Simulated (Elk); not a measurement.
**GaAs under changes of volume**

One of the cells (19.890 Å³/atom); the others are scaled copies at fixed shape and fractional positions:

```
CELL_PARAMETERS angstrom
2.67506 0.00000 0.00000
0.00000 5.26948 0.00000
0.00000 0.00000 2.82210
ATOMIC_POSITIONS crystal
As 0.00000 0.00000 0.00061
Ga 0.00000 0.50000 0.64939
```

Measurements of this composition are mostly on another form, of space group No. 216.

- Program: Elk 11.2.3 (patched build)
- Functional: PBEsol
- Potentials or basis: APW+lo converged
- rgkmax: 10
- k mesh: 10 × 5 × 9
- Occupations: fermi-dirac, width 0.05 eV
- Spin: no spin polarisation

```tsv
volume (Å³/atom)	energy over the lowest point (meV/atom)	largest force (eV/Å)
18.697	0.00	0.045
19.095	0.72	0.055
19.493	4.89	0.063
19.890	12.17	0.071
20.288	?	?
20.686	34.77	0.084
21.084	49.55	0.090
```

**Question.** What does the run at 20.288 Å³/atom give?

**Answer.** Energy over the lowest point 22.23 meV/atom; largest force 0.078 eV/Å.

Worked out: A Birch-Murnaghan fit of order 3 (a polynomial in V^(-2/3)) to the other rows has its minimum at 18.82 Å³/atom with B0 = V·E''(V) = 71 GPa and B' = 4.3 at fixed shape and positions, which overstates the stiffness. It gives 22.22 meV/atom at 20.288 Å³/atom, against the run's 22.23.

Energies are extrapolated to zero smearing.

Caveats: forces at this basis size can be off by some per cent; some core charge leaks from the spheres.

Timing: 7 timed runs behind this (PBEsol equation of state; inputs of 2 atoms) needed 9 to 9.9 min of wall time each (median 9.5 min), on 2 threads of Arm Neoverse V1. Launch command: `OMP_NUM_THREADS=2 elk`. The hosts were shared with other jobs, which can slow a run.
